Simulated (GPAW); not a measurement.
Here is a GPAW 26.7.0 calculation.

run.py

```python
from ase import Atoms
from ase.filters import FrechetCellFilter
from ase.io import write
from ase.optimize import BFGS
from ase.units import GPa
from gpaw import GPAW, PW, setup_paths

setup_paths.insert(0, '.')

atoms = Atoms(['Zr', 'S'],
              cell=[[0.0, 2.625, 2.625],
                    [2.625, 0.0, 2.625],
                    [2.625, 2.625, 0.0]],
              scaled_positions=[[0.0, 0.0, 0.0],
                                [0.5, 0.5, 0.5]],
              pbc=True)

calc = GPAW(mode=PW(600),
            xc='PBEsol',
            kpts={'size': (9, 9, 9), 'gamma': True},
            occupations={'name': 'fermi-dirac', 'width': 0.05},
            nbands=19,
            convergence={'density': 1e-05, 'forces': 0.0001},
            maxiter=150,
            txt='gpaw.txt')
atoms.calc = calc
opt = BFGS(FrechetCellFilter(atoms, scalar_pressure=5 * GPa), trajectory='relax.traj', logfile='-')
done = opt.run(fmax=0.02, steps=60)
calc.write('gs.gpw')
write('result.traj', atoms)
print('Converged:', done)
print('Cell:', atoms.cell.cellpar().round(4))
print('Volume:', round(atoms.get_volume(), 4))
print(atoms.get_scaled_positions().round(5))
```

Potentials or basis: PAW data sets generated in the run's folder for this functional, pw.

The run is started by

```bash
$ gpaw-setup -f PBEsol S Zr
$ OMP_NUM_THREADS=1 python run.py
```

(1) Estimate the relaxed cell.

(2) Predict the space group after relaxing (to 0.05 Å).

Results:

(1) a = 3.610 Å, b = 3.610 Å, c = 3.610 Å, α = 60.00°, β = 60.00°, γ = 60.00°.

(2) Fm-3m (No. 225).

Caveat: the real-space grid changes only in steps as the cell moves.

Cost: the PBEsol cell relaxation behind this (2 atoms in its input) took 61 s of wall time on one thread of Arm Neoverse V2. The host was shared with other jobs.
